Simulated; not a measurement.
## GeSe$_{2}$: a fit and a missing row

GeSe$_{2}$, I-42d, a = 6.042 Å, c = 9.703 Å. This isn't the usual stable structure of the compound. The program: PBE, PAW, 420 eV, Γ-centred 6×6×6 mesh on 6 atoms, Gaussian smearing 0.02 eV; no spin polarisation. Shape and atoms are relaxed at each volume; pressure is positive in compression.

```tsv
V (Å³/atom)	P (GPa)
25.979	2.37
26.865	1.66
27.750	1.04
28.636	0.55
29.522	0.00
30.407	-0.36
31.293	?
32.474	-1.08
```

**Question.** Take V0 = 29.522 Å³/atom, fit the third-order Birch–Murnaghan form to the other rows, and predict the missing pressure.

**Answer.** With the Eulerian strain f = ½[(V0/V)^(2/3) − 1] and y = P/[3f(1 + 2f)^(5/2)], the form is the line y = B0 + 1.5 B0 (B0′ − 4) f. Rows (f, y): 0.04448, 14.35; 0.03245, 14.57; 0.02106, 14.85; 0.01026, 16.98; -0.00975, 12.93; -0.03078, 13.71. Means f = 0.01129, y = 14.565; Σ(Δf)² = 0.003858, ΣΔfΔy = 0.06364; the slope is their ratio. y = 14.38 + 16.49 f GPa, so B0 = 14.4 GPa and B0′ = 4 + 2 × (16.49)/(3 × 14.38) = 4.76. At V = 31.293, f = -0.01905, y = 14.066 and P = -0.73 GPa. The run gave -0.71 GPa, so the fit is 0.02 GPa too low, within the rms miss on the fitted rows (0.06 GPa). With a term in f² added B0′ becomes 5.29, so this figure hangs on the form.

Wall times with 6 atoms in the input, where recorded: PBE cell relaxation, 38 s on 4 threads of Arm Neoverse V1; PBE fixed-volume relaxation (7 runs), 36 to 69 s each on one thread of Intel Xeon 6975P-C (Granite Rapids). Each time covers all that its run computed. The hosts were shared with other jobs. The program was a development build.
